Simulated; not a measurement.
Runs of the program on ZrO2. The structure is monoclinic, space group P2_1/c (No. 14). Conventional cell: a = 5.149 Å, b = 5.202 Å, c = 5.323 Å, α = 90.00°, β = 99.16°, γ = 90.00°. Zr (site symmetry 1) is surrounded by 7 O at 2.05 to 2.27 Å. O (site symmetry 1) has 3 Zr at 2.05 to 2.16 Å as nearest neighbours. O (site symmetry 1) has 4 Zr at 2.15 to 2.27 Å as nearest neighbours.

```csv
level,gap on the mesh (eV),pressure (GPa),relaxed volume (Å³/atom)
revPBE+D4,3.75,0.0,11.72
BLYP+D4,(b),0.0,(a)
PBEsol+D4,3.66,0.0,11.50
RPBE+D4,3.77,0.0,11.75
RPBE+D3(BJ),3.58,0.0,10.13
```

Alike in all rows: task relaxation of cell and atoms; potentials or basis built-in PAW; no spin polarisation; cell relaxed; k mesh 5 × 5 × 5; cutoff (eV) 420; smearing fermi-dirac 0.05 eV.

Question: Estimate the missing entries.

Answer: (a) 12.00; (b) 3.71.

Caveats: odd divisions of the mesh miss points on the zone boundary, where band edges often lie, so the gap on the mesh can be too wide; the plane-wave basis is chosen anew once the cell has moved, so the energies of steps on either side of that aren't comparable; the PAW data sets come from PBE, with cores solved anew for the run's functional, which leaves a small shift of forces and pressure; the volume moved by -14 % from the deposited cell, more than functionals usually miss (some runs).

A k mesh can miss the band edges, and the runs leave out spin-orbit coupling on Zr.

Runs at the PBE level aren't shown here.

Wall-clock times with 12 atoms in the input: revPBE+D4 cell relaxation, 1.7 min; PBEsol+D4 cell relaxation, 1.9 min; RPBE+D4 cell relaxation, 2.2 min; BLYP+D4 cell relaxation, 2.6 min; RPBE+D3(BJ) cell relaxation, 4.8 min. They ran on 4 threads of Intel Xeon at 2.5 GHz (Skylake/Cascade Lake). This isn't a like-for-like benchmark. The hosts were shared, and the program was a development build.
